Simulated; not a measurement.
**Calculated ²³Na nuclear quadrupole resonance for NaMgSO4F**

Cell: a computed structure from the Materials Project (it need not be an observed phase), taken as it stands.

Space group C2/c (No. 15); a = 6.7726, b = 8.6429, c = 7.1866 Å, β = 113.94°.

```csv
site,Wyckoff,site symmetry,x,y,z
Na,4e,2,0.5000,0.8308,0.2500
Mg,4a,-1,0.0000,0.0000,0.0000
S,4e,2,0.5000,0.1784,0.2500
O7,8f,1,0.5943,0.2774,0.1359
O11,8f,1,0.3307,0.0761,0.1044
F,4e,2,0.5000,0.5778,0.2500
```

One atom of each set is listed; the run and its k-mesh use a cell of 16 atoms with edges of 5.49, 5.49, 7.19 Å.

Level of theory: DFT, PBE, plane waves and PAW (field gradients read without the response of the frozen cores, which leaves them typically 4 to 6 % off), scalar-relativistic, 420 eV cutoff, Γ-centred 4×4×3 k-points, Fermi–Dirac smearing 0.02 eV.

²³Na: I = 3/2, Q = 104.0 mb (year-2017 value). Static lattice, zero field.

(1) At which frequencies do the ²³Na NQR lines lie?

Answers

(1) For I = 3/2 there is one line, ν = (|C_Q|/2)(1 + η²/3)^½.

| site | atoms | V_zz (10²¹ V/m²) | C_Q (MHz) | η | line frequencies (MHz) |
| --- | --- | --- | --- | --- | --- |
| Na | 2 | -1.51 | -3.79 | 0.63 | 2.02 |

At Na V_zz points along its shortest bond, to F (within 1°).

The largest force is 0.3 eV/Å, so the atoms aren't at the calculated equilibrium and relaxing them would move these values.

Time and hardware: the run behind this (16 atoms in its input) took 10 s on one thread of Intel Xeon 6975P-C (Granite Rapids), with a peak memory of 0.55 GiB. Command: `dft run input.yaml --threads 1 --pin off --max-ram 3072MiB --backend cpu --events-out ev --progress --plain --runs-dir out`. The host was shared, so the time is rough. The program was a development build.
